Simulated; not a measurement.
Crystal: LaBi.

```xyz
2
Lattice="0.0000 3.2825 3.2825 3.2825 0.0000 3.2825 3.2825 3.2825 0.0000" Properties=species:S:1:pos:R:3 pbc="T T T"
Bi    3.2825    3.2825    3.2825
La    0.0000    0.0000    0.0000
```

Base run:

* Program: an electronic-structure code
* Functional: PBEsol
* Potentials or basis: all-electron PAW datasets made for the crystal
* Cutoff: 260 eV
* Density cutoff: 1040 eV
* k mesh: 7 × 7 × 7
* Occupations: fermi-dirac, width 0.05 eV
* Spin: no spin polarisation

Its results: pressure -0.1 GPa.

Problem. After a change of settings the same cell gave: pressure 3.3 GPa. Which change was it?
A. potentials or basis from all-electron PAW datasets made for the crystal to all-electron LAPW, non-relativistic; cutoff from 260 eV to 162 eV; density cutoff from 1040 eV to 650 eV
B. potentials or basis from all-electron PAW datasets made for the crystal to all-electron LAPW, inner shells corrected to Dirac's equation; cutoff from 260 eV to 164 eV; density cutoff from 1040 eV to 656 eV
C. potentials or basis from all-electron PAW datasets made for the crystal to all-electron LAPW, scalar-relativistic; cutoff from 260 eV to 164 eV; density cutoff from 1040 eV to 656 eV; k mesh from 7 × 7 × 7 to 5 × 5 × 5
D. functional from PBEsol to LDA; potentials or basis from all-electron PAW datasets made for the crystal to all-electron LAPW, scalar-relativistic; cutoff from 260 eV to 163 eV; density cutoff from 1040 eV to 653 eV

Solution. A.

Caveats: relativity is left out, which matters for the heavier elements (some runs).

Not every run made on this cell is shown here.

Wall time of the runs with 2 atoms in the input: PBEsol single point, 3.3 s; LDA band structure, 9 s; PBEsol band structure (4 runs), 2.1 to 12 s each. They ran on 2 threads of various AMD EPYC, Arm Neoverse and Intel Xeon processors. Launch command: `dft run input.yaml --threads 2 --pin off --max-ram 6144MiB --backend cpu --events-out ev --progress --plain --runs-dir out`. This isn't a like-for-like benchmark. The hosts were shared, so the times are rough. The program was a development build.
